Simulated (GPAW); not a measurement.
CdSe (Cadmoselite):

```xyz
4
Lattice="4.3000 0.0000 0.0000 -2.1500 3.7239 0.0000 0.0000 0.0000 7.0200" Properties=species:S:1:pos:R:3 pbc="T T T"
Cd    2.1500    1.2413    3.5100
Cd    0.0000    2.4826    0.0000
Se    2.1500    1.2413    6.2127
Se    0.0000    2.4826    2.7027
```

```yaml
Program: GPAW 26.7.0
Task: relaxation of cell and atoms
Functional: rSCAN
Potentials_or_basis: GPAW PAW data sets (gpaw-data 1.2.1)
Cutoff: 600 eV
Basis: pw
k_mesh: 5 × 5 × 3
Occupations: fermi-dirac, width 0.05 eV
Spin: no spin polarisation
```

At the start: pressure 1.4 GPa; volume 28.10 Å³/atom.

Q: How do energy, volume and symmetry change on relaxing?

A: Over 5 steps the energy falls by 7.5 meV/atom and the volume is 28.77 Å³/atom (+2.4 %); space group P6_3mc (No. 186, to 0.05 Å).

Step by step:
| step | energy change (eV) | largest force (eV/Å) | pressure (GPa) | volume (Å³) |
| --- | --- | --- | --- | --- |
| 1 | 0.0000 | 0.2791 | 1.37 | 112.41 |
| 2 | -0.0076 | 0.2399 | 1.19 | 112.70 |
| 3 | -0.0290 | 0.0172 | 0.25 | 114.51 |
| 4 | -0.0292 | 0.0117 | 0.23 | 114.56 |
| 5 | -0.0299 | 0.0124 | 0.00 | 115.07 |

Final structure:
```
Cd Se
1.0
     4.34277    0.00000    0.00000
    -2.17139    3.76095    0.00000
     0.00000    0.00000    7.04529
Cd Se
2 2
Direct
  0.66667 0.33333 0.50385
  0.33333 0.66667 0.00385
  0.66667 0.33333 0.88115
  0.33333 0.66667 0.38115
```

Caveat: the real-space grid changes only in steps as the cell moves; the PAW data sets were made with another functional, which shifts forces and pressure a little.

Run time: the rSCAN cell relaxation behind this (4 atoms in its input) took 15 min on one thread of Arm Neoverse N1. The host was shared, so the time is rough.
